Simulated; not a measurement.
## Exchange couplings of EuSn3 (Pm-3m)

```yaml
crystal:
  lattice:
    - [4.76441, 0.00000, 0.00000]
    - [0.00000, 4.76441, 0.00000]
    - [0.00000, 0.00000, 4.76441]
  atoms:
    - { symbol: Eu, position: [0.00000, 0.00000, 0.00000] }
    - { symbol: Sn, position: [0.00000, 0.50000, 0.50000] }
    - { symbol: Sn, position: [0.50000, 0.50000, 0.00000] }
    - { symbol: Sn, position: [0.50000, 0.00000, 0.50000] }
```

Geometry: a structure from the Materials Project; nothing is relaxed.

Functional, mesh and filling: PBE, 6×6×6 k mesh, Fermi–Dirac smearing of 0.05 eV. PAW means the program on its default frozen-core files. Site moments are integrated in spheres about the atoms. Start moments (μB): Eu1 6.7.

Site moments (μB): Eu1 6.72, Sn2 -0.01, Sn3 -0.01, Sn4 -0.01. Cell moment 6.83 μB.

Couplings come from the force theorem (directions of the magnetic atoms constrained, all else relaxed) on a 6×6×6 mesh, with E = −Σ J e_i·e_j over ordered pairs of unit vectors, so positive J favours parallel moments.

```
             pair  count  J PAW (meV)
 Eu1–Eu at 4.76 Å      6        +0.28
 Eu1–Eu at 6.74 Å     12        -1.12
 Eu1–Eu at 8.25 Å      8        -0.21
 Eu1–Eu at 9.53 Å      6        +0.04
Eu1–Eu at 10.65 Å     24        -0.12
Eu1–Eu at 11.67 Å     24        -0.05
Eu1–Eu at 13.48 Å     12        +0.16
```

The program reports that this state isn't the lowest of its own couplings. The gain of the softest rotation is smaller than what its band sum leaves out of a whole turn, though, so more bands could change its sign.

The couplings come from one mesh, and their convergence in k wasn't tested.

Without U a semilocal functional puts the f levels too near the Fermi level, which can change moments and the order of magnetic states; site and cell moments are spin moments. Spin–orbit coupling is left out although heavy atoms are present. With open f shells a run can end in a state that isn't the lowest. None of this fixes the real material's magnetic order: only patterns that fit the cell were computed, at zero temperature, with a functional that can overstate moments.

The run behind this (4 atoms in its input) needed 1.7 min of wall time on 2 threads of Arm Neoverse V1, with a peak memory of 1.8 GiB. The command was `dft run input.yaml --threads 2 --pin off --max-ram 6144MiB --backend cpu --events-out ev --progress --plain --runs-dir out`. The host was shared, so the time is rough. The program was a development build.
